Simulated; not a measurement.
**Calculated field gradients at the nuclei for Li3VS4**

The cell is a Materials Project structure (computed, not necessarily an observed phase).

Space group Pmn2_1 (No. 31); a = 7.9389, b = 6.8143, c = 6.2352 Å.

| site | Wyckoff | site symmetry | x | y | z |
| --- | --- | --- | --- | --- | --- |
| Li1 | 2a | m.. | 0.0000 | 0.1619 | 0.4870 |
| Li2 | 4b | 1 | 0.7535 | 0.3292 | 0.9896 |
| V | 2a | m.. | 0.0000 | 0.8286 | 0.0010 |
| S9 | 2a | m.. | 0.0000 | 0.1296 | 0.8904 |
| S10 | 2a | m.. | 0.0000 | 0.8255 | 0.3480 |
| S11 | 4b | 1 | 0.7746 | 0.6794 | 0.8896 |

One atom of each set is listed.

Method: Kohn–Sham DFT, PBE, plane waves and PAW, scalar-relativistic, 420 eV cutoff, Γ-centred 4×4×5 k-points, Fermi–Dirac smearing 0.02 eV.

V_zz is the principal component of the electric field gradient with the largest magnitude, η = (V_xx − V_yy)/V_zz and C_Q = eQV_zz/h.

⁷Li: I = 3/2, Q = -40.10 mb; 51V: I = 7/2, Q = -52.00 mb; ³³S: I = 3/2, Q = -69.40 mb. Quadrupole moments are those of Pyykkö's year-2017 table.

**Question.** What field gradients does the calculation give at each kind of site?

**Answer.** 

```json
{"site": "Li1", "atoms": "2", "first shell": "4 S at 2.45–2.52 Å", "V_zz (10²¹ V/m²)": "-0.051", "η": "0.70", "C_Q (MHz)": "0.050"}
{"site": "Li2", "atoms": "4", "first shell": "4 S at 2.44–2.50 Å", "V_zz (10²¹ V/m²)": "-0.032", "η": "0.45", "C_Q (MHz)": "0.031"}
{"site": "V", "atoms": "2", "first shell": "4 S at 2.16–2.17 Å", "V_zz (10²¹ V/m²)": "0.43", "η": "0.27", "C_Q (MHz)": "-0.536"}
{"site": "S9", "atoms": "2", "first shell": "1 V at 2.16 Å, 3 Li at 2.46–2.52 Å", "V_zz (10²¹ V/m²)": "2.15", "η": "0.31", "C_Q (MHz)": "-3.60"}
{"site": "S10", "atoms": "2", "first shell": "1 V at 2.16 Å, 3 Li at 2.44–2.45 Å", "V_zz (10²¹ V/m²)": "2.42", "η": "0.23", "C_Q (MHz)": "-4.06"}
{"site": "S11", "atoms": "4", "first shell": "1 V at 2.17 Å, 3 Li at 2.47–2.51 Å", "V_zz (10²¹ V/m²)": "2.32", "η": "0.12", "C_Q (MHz)": "-3.90"}
```

At S9, S10 and S11 V_zz points along its shortest bond, to V (within 5°) in each case.

With these PAW files V_zz is typically within 2 to 3 % of all-electron values, but misses above 10 % occur on Li.

The run behind this (16 atoms in its input) took 79 s of wall time on one thread of Intel Xeon Platinum 8375C (Ice Lake). Launch command: `dft run input.yaml --threads 1 --pin off --max-ram 2560MiB --backend cpu --events-out ev --progress --plain --runs-dir out`. The host was shared with other jobs. The program was a development build.
